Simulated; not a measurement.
Charge transition levels of the Cr on the Ca site in CaF2, term by term

Theory: DFT PBE, scalar-relativistic, plane waves, PAW. Settings: 420 eV cutoff, 3×3×3 k-mesh, Gaussian smearing of 0.01 eV, collinear spin.

Host crystal, relaxed:

```
CELL_PARAMETERS angstrom
0.00000 2.75588 2.75588
2.75588 0.00000 2.75588
2.75588 2.75588 0.00000
ATOMIC_POSITIONS crystal
Ca 0.00000 0.00000 0.00000
F 0.75000 0.75000 0.75000
F 0.25000 0.25000 0.25000
```

The Cr on the Ca site was set at (0.000, 0.000, 0.000) of the host cell, in a supercell of 48 sites (670 Å³), relaxed at fixed cell in each charge q. The host's Kohn–Sham gap is 7.14 eV and its static dielectric constant 8.7 (mean). For each charge: the supercell's free energy over the neutral one with q electrons exchanged at the valence band top, F(q) − F(0) + qE_v; the image-charge term; and the term that aligns the potential far from the defect with the host's.

| q | F(q) − F(0) + qE_v (eV) | image charge (eV) | alignment (eV) |
| --- | --- | --- | --- |
| +1 | -3.193 | 0.272 | -0.186 |
| 0 | 0.000 | 0.000 | 0.000 |
| -1 | 5.210 | 0.272 | -0.015 |

**Question.** Add the terms and find the levels between neighbouring charges, ε(q/q′) = [A(q′) − A(q)]/(q − q′), with and without the two corrections.

**Answer.** A(q): -3.107 eV for +1, 0.000 eV for 0, 5.466 eV for -1.
```tsv
level	corrected (eV over E_v)	uncorrected (eV)
(+1/0)	3.11	3.19
(0/-1)	5.47	5.21
```

As a check, a point charge in a simple cubic cell of this volume has q²αe²/(2εL) = 0.267 q² eV (e² = 14.40 eV Å, α = 2.837, L = 8.75 Å); the shape of the real cell can change it somewhat. The term grows as q², so it pushes donor levels down and acceptor levels up. The program doubts the alignment for q = +1, -1, so levels beside it are uncertain by about that term.

**Question.** Which of these charges is lowest with the Fermi level at the valence band top, at mid-gap and at the conduction band bottom?

**Answer.** The line A(q) + qE_F that lies lowest gives the charge: +1 at E_F = 0.00 eV, 0 at E_F = 3.57 eV, -1 at E_F = 7.14 eV. In charge +1, 0 the cell has partly filled levels, from a carrier spread over the host's bands, a defect level that the small cell broadens into a band, or a degenerate defect level that the symmetric start can't split, so the levels beside it are doubtful. Charges beyond those computed could lie lower near the band edges.

**Question.** The neutral defect forms at 6.29 eV with atoms taken from and returned to the elements. What are the formation energies at those three Fermi levels, and what share of sites would hold the defect at 1200 K with E_F at mid-gap, if the host still stood at that temperature?

**Answer.** E_f = E_f(0) + A(q) + qE_F = 3.18, 6.29, 4.62 eV. In the dilute limit the share is exp(−E_f/k_BT) = exp(−6.289/0.1034) = 3.9×10⁻²⁷, leaving out degeneracy and vibrational entropy. Both elements stand at their elemental potentials, a limit that the host or competing compounds often put out of reach. The small cell and the narrow Kohn–Sham gap leave errors of tenths of an eV or more, which change the share by orders of magnitude.

Cost: 4 runs of about 29 core-minutes in all, on Intel Xeon Processor @ 2.70GHz (shared hosts).

The corrected levels provisionally place the (+1/0) transition somewhat below mid-gap, at 3.11 eV, and the (0/-1) transition in the upper gap, at 5.47 eV. In ionic terms the three charges correspond to Cr³⁺, Cr²⁺ and Cr⁺, and the separation probably reflects repulsion between electrons added to a compact 3d shell. In the cubic fluorine cage, the e orbitals lie below t₂. High-spin d³ and d⁴ would then leave t₂ partly filled, while d⁵ would half-fill the whole shell. This fits the partial occupations in +1 and 0 alone, and suggests a Jahn–Teller instability, though host carriers or defect-band broadening remain possible. If so, a symmetry-breaking relaxation would lower the neutral state and raise (0/-1), whereas the shift of (+1/0) would depend on which of its two states gains more.

The large neutral formation energy is chemically reasonable for exchange with the metals: calcium binds fluorine much more strongly than chromium does, and the smaller Cr²⁺ fits the Ca²⁺ site poorly. It doesn't rule out chromium incorporation under other chemical potentials.
